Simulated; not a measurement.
AlP:

```
P Al
1.0
     0.00000    2.72550    2.72550
     2.72550    0.00000    2.72550
     2.72550    2.72550    0.00000
P Al
1 1
Direct
  0.75000 0.75000 0.75000
  0.00000 0.00000 0.00000
```

Program: an electronic-structure code. Alike in all runs: cell as given.

Order these runs on this cell by their band gap on the k mesh, lowest first.
A. level HISS; potentials or basis PseudoDojo stringent (PBE files); spin off; k mesh 5 × 5 × 5; cutoff (eV) 599; smearing fermi-dirac 0.05 eV; mesh quality not flagged
B. level RPBE+D3(BJ)-ATM; potentials or basis built-in PAW; spin collinear, ferromagnetic start; k mesh 8 × 8 × 8; cutoff (eV) 420; smearing gaussian 0.01 eV; mesh quality not flagged
C. level LDA; potentials or basis built-in PAW; spin off; k mesh 8 × 8 × 8; cutoff (eV) 420; smearing methfessel-paxton 0.005 eV; other keys scf.mixing.preconditioner = ldos; …; mesh quality not flagged
D. level HSE03; potentials or basis PseudoDojo stringent (PBE files); spin collinear, random start; k mesh 4 × 4 × 4; cutoff (eV) 599; smearing fermi-dirac 0.05 eV; points for each segment of the path 4; other keys scf.initial_density.chi_scale = 0; scf.eigensolver.kind = davidson; …; mesh quality coarse
E. level exchange-only PBE+D3(BJ)-ATM; potentials or basis PseudoDojo standard (PBE files); spin off; k mesh 8 × 8 × 8; cutoff (eV) 800; smearing fixed; points for each segment of the path 14; other keys hamiltonian.dispersion = d3bjatm; basis.ecutwfc = 800 eV; …; mesh quality not flagged

C (1.44 eV), B (1.65 eV), E (1.86 eV), D (2.08 eV), A (2.88 eV).

Caveats: some runs use coarse meshes; the starting moments weren't kept (some runs); odd divisions of the mesh miss points on the zone boundary, where band edges often lie, so the gap on the mesh can be too wide (some runs); the dispersion damping was fitted for another functional or another form of the correction (some runs).

A k mesh can miss the band edges, odd and even meshes differently.

Runs at the PBE level aren't shown here.

Time and hardware: 5 timed runs behind this (inputs of 2 atoms) took 2.4 s to 2.6 min of wall time each (median 13 s), on one thread of Arm Neoverse V1. Among them: LDA single point, 2.4 s; HSE03 band structure, 2.6 min. Launch command: `dft run input.yaml --threads 1 --pin off --max-ram 2560MiB --backend cpu --events-out ev --progress --plain --runs-dir out`. This isn't a like-for-like benchmark. The hosts were shared with other jobs. The program was a development build.
